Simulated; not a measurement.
# Cd₈Br₁₅: nudged elastic band, vacancy jump

Computed with DFT PBE+D3(BJ), scalar-relativistic, plane waves, PAW. Cutoff 420 eV, Γ-centred 4×4×2 k-points, Gaussian smearing of 0.05 eV. No spin polarisation.

3 inner image(s), climbing default, force tolerance 0.05 eV/Å, at most 60 iterations, fixed cell. The cell carries a charge of +1 e on a uniform background, with no finite-size correction, so the barrier is rough in so small a cell.

Command:
```bash
dft run input.yaml --threads 4 --pin off --max-ram 9216MiB --backend cpu --events-out ev --progress --plain --runs-dir out
```

Input:
```yaml
crystal:
  lattice:
    - [-3.9984237676, 6.9254731156, 0.0]
    - [3.9984237676, 6.9254731156, 0.0]
    - [0.0, 2.3084910385, -12.5781048297]
  atoms:
    - { symbol: Cd, position: [-0.0017643344, -0.0017643344, 1.0107403282] }
    - { symbol: Cd, position: [0.5153888809, -0.0268272082, -0.0077389038] }
    - { symbol: Cd, position: [-0.0268272082, 0.5153888809, -0.0077389038] }
    - { symbol: Cd, position: [0.5154329757, 0.5154329757, -0.0078753661] }
    - { symbol: Cd, position: [0.2503114059, 0.2503114059, 0.4992787466] }
    - { symbol: Cd, position: [0.7499360989, 0.2502160112, 0.4985109532] }
    - { symbol: Cd, position: [0.2502160112, 0.7499360989, 0.4985109532] }
    - { symbol: Cd, position: [0.7501185974, 0.7501185974, 0.4996261622] }
    - { symbol: Br, position: [0.1051661534, 0.1051661534, 0.3721906713] }
    - { symbol: Br, position: [0.6038129791, 0.1044748239, 0.3725697874] }
    - { symbol: Br, position: [0.1044748239, 0.6038129791, 0.3725697874] }
    - { symbol: Br, position: [0.6045478575, 0.6045478575, 0.3746204068] }
    - { symbol: Br, position: [0.3957599668, 0.3957599668, 0.625034568] }
    - { symbol: Br, position: [0.8967194557, 0.3940851923, 0.6250207065] }
    - { symbol: Br, position: [0.3940851923, 0.8967194557, 0.6250207065] }
    - { symbol: Br, position: [0.8967061382, 0.8967061382, 0.6242600153] }
    - { symbol: Br, position: [0.8072493722, 0.3215653092, 0.1274526046] }
    - { symbol: Br, position: [0.3215653092, 0.8072493722, 0.1274526046] }
    - { symbol: Br, position: [0.8073954798, 0.8073954798, 0.1274718894] }
    - { symbol: Br, position: [0.18982176, 0.18982176, 0.8875187303] }
    - { symbol: Br, position: [0.6767704225, 0.1897827441, 0.8874156931] }
    - { symbol: Br, position: [0.1897827441, 0.6767704225, 0.8874156931] }
    - { symbol: Br, position: [0.6908794434, 0.6908794434, 0.8553750122] }
total_charge: 1
basis:
  ecutwfc: 420
kpoints:
  mp_grid: { grid: [4, 4, 2] }
hamiltonian:
  xc: pbe
  dispersion: d3bj
scf:
  occupations: { method: gaussian, width: 0.05 }
output:
  forces: true
neb:
  images: 3
  f_tol: 0.05
  max_iterations: 60
  order_check: false
  final_atoms:
    - { symbol: Cd, position: [0.0002223867, -0.0001914632, 0.9989591867] }
    - { symbol: Cd, position: [0.4996475917, -0.0003524083, 0.0023295022] }
    - { symbol: Cd, position: [-4.4963e-05, 0.499955037, 0.0016266868] }
    - { symbol: Cd, position: [0.4998085368, 0.5002223867, -0.0010408133] }
    - { symbol: Cd, position: [0.2204809727, 0.262544356, 0.5086800558] }
    - { symbol: Cd, position: [0.7626485209, 0.2626485209, 0.5086129613] }
    - { symbol: Cd, position: [0.2517474891, 0.7517474891, 0.4895064778] }
    - { symbol: Cd, position: [0.762544356, 0.7204809727, 0.5086800558] }
    - { symbol: Br, position: [0.0998099803, 0.1139392397, 0.3730120749] }
    - { symbol: Br, position: [0.3136083217, 0.3126989768, 0.126791468] }
    - { symbol: Br, position: [0.0997363075, 0.5997363075, 0.3731713681] }
    - { symbol: Br, position: [0.6139392397, 0.5998099803, 0.3730120749] }
    - { symbol: Br, position: [0.4023470712, 0.3889031999, 0.6129948184] }
    - { symbol: Br, position: [0.8924373529, 0.3924373529, 0.6454535507] }
    - { symbol: Br, position: [0.4022024386, 0.9022024386, 0.6131376439] }
    - { symbol: Br, position: [0.8889031999, 0.9023470712, 0.6129948184] }
    - { symbol: Br, position: [0.8113642826, 0.3113642826, 0.1256274381] }
    - { symbol: Br, position: [0.3115024991, 0.8115024991, 0.1263279121] }
    - { symbol: Br, position: [0.8126989768, 0.8136083217, 0.126791468] }
    - { symbol: Br, position: [0.1891911464, 0.1873186478, 0.8755891585] }
    - { symbol: Br, position: [0.6863666842, 0.1863666842, 0.8744257139] }
    - { symbol: Br, position: [0.1872982988, 0.6872982988, 0.8730511903] }
    - { symbol: Br, position: [0.6873186478, 0.6891911464, 0.8755891585] }
```

Output (its end):
```
...
SCF iter   2: F=—  HF=-107813.710633 eV  |F-HF|=—  |Δ(HF+E_count)|=   1.45e-1  Δρ=3.88e-3  dr2=6.18e-2  ethr=1.60e-4  ⟨swp⟩=3.0  Hψ=5463  notcnv=0
SCF iter   3: F=—  HF=-107813.697961 eV  |F-HF|=—  |Δ(HF+E_count)|=   1.27e-2  Δρ=9.19e-4  dr2=2.67e-3  ethr=2.34e-5  ⟨swp⟩=2.1  Hψ=5730  notcnv=0  defer=35
SCF iter   4: F=—  HF=-107813.698874 eV  |F-HF|=—  |Δ(HF+E_count)|=   9.13e-4  Δρ=2.36e-4  dr2=3.61e-4  ethr=1.01e-6  ⟨swp⟩=2.0  Hψ=4823  notcnv=0  defer=35
SCF iter   5: F=—  HF=-107813.698859 eV  |F-HF|=—  |Δ(HF+E_count)|=   1.57e-5  Δρ=7.17e-5  dr2=4.87e-5  ethr=1.37e-7  ⟨swp⟩=2.0  Hψ=5278  notcnv=0  defer=35
SCF iter   6: F=—  HF=-107813.699203 eV  |F-HF|=—  |Δ(HF+E_count)|=   3.45e-4  Δρ=2.55e-5  dr2=6.42e-6  ethr=1.85e-8  ⟨swp⟩=2.0  Hψ=5171  notcnv=0  defer=35
SCF iter   7: F=—  HF=-107813.699205 eV  |F-HF|=—  |Δ(HF+E_count)|=   1.42e-6  Δρ=9.27e-6  dr2=7.41e-7  ethr=2.43e-9  ⟨swp⟩=2.0  Hψ=5259  notcnv=0  defer=35
SCF iter   8: F=-107813.699205 eV  HF=-107813.699205 eV  |F-HF|=2.63e-9  |Δ(HF+E_count)|=   5.33e-7  Δρ=3.27e-6  dr2=8.61e-8  ethr=3.79e-11  ⟨swp⟩=5.0  Hψ=11855  notcnv=0
SCF 11 converged in 8 iterations: F = -107813.699205 eV  dr2 = 8.61e-8
  greatest PAW one-centre occupation: 1.000 electrons in one spin orbital (limit 2), on the Cd atom at site 7 (counted from 0), in its partial waves of l = 0
NEB iter   3: max|band force component| = 5.073e-1 eV/Å  barrier→ = 1.0075 eV  barrier← = 1.0056 eV  Δτ_max = 0.2000 Å  (24 SCF iters)
```

The run was cut off at its time limit.

Last band, not converged:

| image | s (Å) | ΔE (eV) |
| --- | --- | --- |
| 0 | 0.000 | 0.000 |
| 1 | 1.251 | 0.386 |
| 2 | 2.502 | 1.008 |
| 3 | 3.753 | 0.329 |
| 4 | 5.004 | 0.002 |

Highest image over the start 1.008 eV, over the end 1.006 eV. The order of the saddle wasn't checked, and a path that keeps a symmetry can read too high.

By iteration:

| iteration | largest band force component (eV/Å) | highest image (eV) |
| --- | --- | --- |
| 1 | 0.518 | 1.476 |
| 2 | 0.513 | 1.162 |
| 3 | 0.507 | 1.008 |

Images of the last band (Å, true forces in eV/Å):

```xyz
23
Lattice="-3.998 6.925 0.000 3.998 6.925 0.000 0.000 2.308 -12.578" Properties=species:S:1:pos:R:3:forces:R:3 pbc="T T T" image=0 dE_eV=0.0000
Cd    0.000    2.309  -12.713    0.000    0.000   -0.001
Cd   -2.168    3.366    0.097    0.004    0.002    0.010
Cd    2.168    3.366    0.097   -0.004    0.002    0.010
Cd    0.000    7.121    0.099    0.000   -0.005    0.011
Cd    0.000    4.620   -6.280    0.000    0.001    0.000
Cd   -1.998    8.077   -6.270    0.000   -0.001    0.000
Cd    1.998    8.077   -6.270    0.000   -0.001    0.000
Cd    0.000   11.543   -6.284    0.000    0.001   -0.004
Br    0.000    2.316   -4.681    0.000   -0.001   -0.002
Br   -1.997    5.765   -4.686   -0.001    0.000    0.000
Br    1.997    5.765   -4.686    0.001    0.000    0.000
Br    0.000    9.238   -4.712    0.000    0.000    0.000
Br    0.000    6.925   -7.862    0.000    0.001    0.000
Br   -2.010   10.382   -7.862    0.001    0.000   -0.001
Br    2.010   10.382   -7.862   -0.001    0.000   -0.001
Br    0.000   13.861   -7.852    0.000   -0.001   -0.001
Br   -1.942    8.112   -1.603   -0.001    0.000   -0.006
Br    1.942    8.112   -1.603    0.001    0.000   -0.006
Br    0.000   11.477   -1.603    0.000    0.001   -0.006
Br    0.000    4.678  -11.163    0.000   -0.008    0.000
Br   -1.947    8.050  -11.162   -0.008    0.004    0.000
Br    1.947    8.050  -11.162    0.008    0.004    0.000
Br    0.000   11.544  -10.759    0.000    0.000   -0.003
23
Lattice="-3.998 6.925 0.000 3.998 6.925 0.000 0.000 2.308 -12.578" Properties=species:S:1:pos:R:3:forces:R:3 pbc="T T T" image=1 dE_eV=0.3865
Cd   -0.134    2.397  -12.787   -0.010    0.008    0.063
Cd   -2.283    3.457   -0.093   -0.028   -0.026    0.077
Cd    2.024    3.460    0.033   -0.001    0.001    0.149
Cd   -0.127    7.194   -0.071    0.009    0.038    0.074
Cd    0.107    4.546   -6.045    0.074   -0.048    0.006
Cd   -1.867    8.019   -6.166    0.050   -0.107   -0.014
Cd    2.148    7.984   -6.147   -0.011    0.007   -0.123
Cd    0.101   11.438   -6.187    0.100    0.004   -0.021
Br    0.191    2.114   -4.581   -0.064    0.024    0.019
Br   -1.523    5.493   -4.138   -0.339    0.202   -0.456
Br    2.259    5.685   -4.590   -0.051    0.042    0.031
Br    0.126    9.158   -4.639   -0.013    0.010    0.087
Br    0.086    6.823   -7.660    0.064    0.038   -0.097
Br   -1.970   10.346   -7.782    0.031   -0.018    0.120
Br    2.122   10.350   -7.664    0.007   -0.076   -0.098
Br    0.181   13.740   -7.733   -0.014    0.027    0.061
Br   -2.101    8.236   -1.659    0.088   -0.045   -0.048
Br    1.842    8.172   -1.726    0.014   -0.006    0.027
Br   -0.185   11.571   -1.664    0.087   -0.055   -0.044
Br   -0.160    4.778  -11.255    0.019   -0.014    0.034
Br   -2.055    8.121  -11.313   -0.003   -0.001    0.088
Br    1.795    8.155  -11.242    0.027   -0.011    0.032
Br   -0.079   11.611  -10.892   -0.036    0.005    0.032
23
Lattice="-3.998 6.925 0.000 3.998 6.925 0.000 0.000 2.308 -12.578" Properties=species:S:1:pos:R:3:forces:R:3 pbc="T T T" image=2 dE_eV=1.0075
Cd   -0.132    2.397  -12.784   -0.021    0.014    0.116
Cd   -2.207    3.505   -0.226    0.003    0.047   -0.127
Cd    1.995    3.477    0.003   -0.017    0.008    0.277
Cd   -0.130    7.109   -0.197   -0.030   -0.004   -0.109
Cd    0.144    4.524   -5.957   -0.094    0.047    0.514
Cd   -1.882    8.145   -6.236    0.077   -0.009   -0.214
Cd    2.178    7.968   -6.085   -0.040    0.023   -0.128
Cd   -0.016   11.384   -6.262    0.040   -0.062   -0.216
Br    0.241    2.090   -4.570   -0.095    0.023   -0.005
Br   -0.991    5.189   -3.118    0.088   -0.063   -0.135
Br    2.306    5.652   -4.584   -0.072    0.069    0.008
Br    0.123    9.158   -4.635   -0.028    0.014    0.086
Br    0.060    6.783   -7.539    0.023   -0.007   -0.053
Br   -2.028   10.375   -7.869    0.071   -0.037    0.074
Br    2.144   10.392   -7.545    0.029   -0.026   -0.055
Br    0.195   13.730   -7.717   -0.056    0.047    0.038
Br   -2.151    8.285   -1.661    0.075   -0.068   -0.031
Br    1.863    8.158   -1.759    0.003   -0.002    0.017
Br   -0.256   11.591   -1.665    0.100   -0.028   -0.030
Br   -0.172    4.782  -11.243    0.011   -0.020   -0.015
Br   -2.044    8.115  -11.334   -0.033    0.010    0.062
Br    1.786    8.164  -11.227    0.032   -0.001   -0.004
Br   -0.025   11.586  -11.005   -0.067    0.025   -0.069
23
Lattice="-3.998 6.925 0.000 3.998 6.925 0.000 0.000 2.308 -12.578" Properties=species:S:1:pos:R:3:forces:R:3 pbc="T T T" image=3 dE_eV=0.3288
Cd   -0.123    2.392  -12.707   -0.024    0.013    0.136
Cd   -2.097    3.573   -0.251   -0.046   -0.022    0.042
Cd    1.935    3.511   -0.046    0.001    0.000    0.193
Cd   -0.135    6.976   -0.221   -0.009    0.030    0.009
Cd    0.245    4.464   -6.192    0.091   -0.058   -0.031
Cd   -1.882    8.194   -6.278    0.039    0.005   -0.131
Cd    2.163    7.977   -6.068   -0.052    0.029   -0.083
Cd   -0.054   11.362   -6.296    0.016   -0.033   -0.132
Br    0.199    2.212   -4.589   -0.064    0.096   -0.028
Br   -0.530    4.928   -2.075    0.298   -0.141    0.301
Br    2.177    5.630   -4.599   -0.117    0.006   -0.017
Br    0.100    9.171   -4.623   -0.070    0.039    0.026
Br    0.068    6.800   -7.571   -0.020    0.034   -0.072
Br   -1.948   10.335   -7.987    0.059   -0.024   -0.020
Br    2.134   10.374   -7.578   -0.032   -0.005   -0.073
Br    0.196   13.728   -7.652   -0.030    0.021    0.015
Br   -2.173    8.263   -1.664    0.021   -0.044   -0.062
Br    1.890    8.142   -1.729    0.020   -0.011    0.002
Br   -0.248   11.622   -1.668    0.051    0.003   -0.064
Br   -0.135    4.763  -11.173    0.000   -0.025   -0.001
Br   -2.095    8.143  -11.197   -0.096    0.040    0.115
Br    1.819    8.141  -11.161    0.026    0.007    0.014
Br   -0.007   11.571  -11.107   -0.062    0.039   -0.140
23
Lattice="-3.998 6.925 0.000 3.998 6.925 0.000 0.000 2.308 -12.578" Properties=species:S:1:pos:R:3:forces:R:3 pbc="T T T" image=4 dE_eV=0.0019
Cd   -0.002    2.306  -12.565    0.000    0.003   -0.004
Cd   -1.999    3.463   -0.029    0.000   -0.002   -0.003
Cd    1.999    3.466   -0.020    0.000   -0.002    0.000
Cd    0.002    6.923    0.013    0.000    0.003   -0.004
Cd    0.168    4.519   -6.398    0.005   -0.003    0.008
Cd   -1.999    8.275   -6.397    0.000    0.006    0.009
Cd    1.999    8.080   -6.157    0.000    0.000   -0.001
Cd   -0.168   11.445   -6.398   -0.005   -0.003    0.008
Br    0.056    2.341   -4.692    0.005    0.004   -0.003
Br   -0.004    4.630   -1.595   -0.001    0.002    0.002
Br    1.999    5.706   -4.694    0.000   -0.007   -0.002
Br   -0.056    9.267   -4.692   -0.005    0.004   -0.003
Br   -0.054    6.895   -7.710    0.015    0.008   -0.007
Br   -1.999   10.388   -8.119    0.000    0.000    0.008
Br    1.999   10.449   -7.712    0.000   -0.017   -0.006
Br    0.054   13.820   -7.710   -0.015    0.008   -0.007
Br   -1.999    8.065   -1.580    0.000   -0.003    0.002
Br    1.999    8.069   -1.589    0.000   -0.002    0.004
Br    0.004   11.556   -1.595    0.001    0.002    0.002
Br   -0.007    4.629  -11.013   -0.001    0.002   -0.001
Br   -1.999    8.063  -10.999    0.000   -0.003    0.000
Br    1.999    8.072  -10.981    0.000   -0.001    0.000
Br    0.007   11.554  -11.013    0.001    0.002   -0.001
```

Of two timed runs behind this (inputs of 6 to 23 atoms; 1 unconverged or failed), the shorter lasted 61 s of wall time and the longer 15 min, on 4 threads (processor not recorded). The program was a development build.
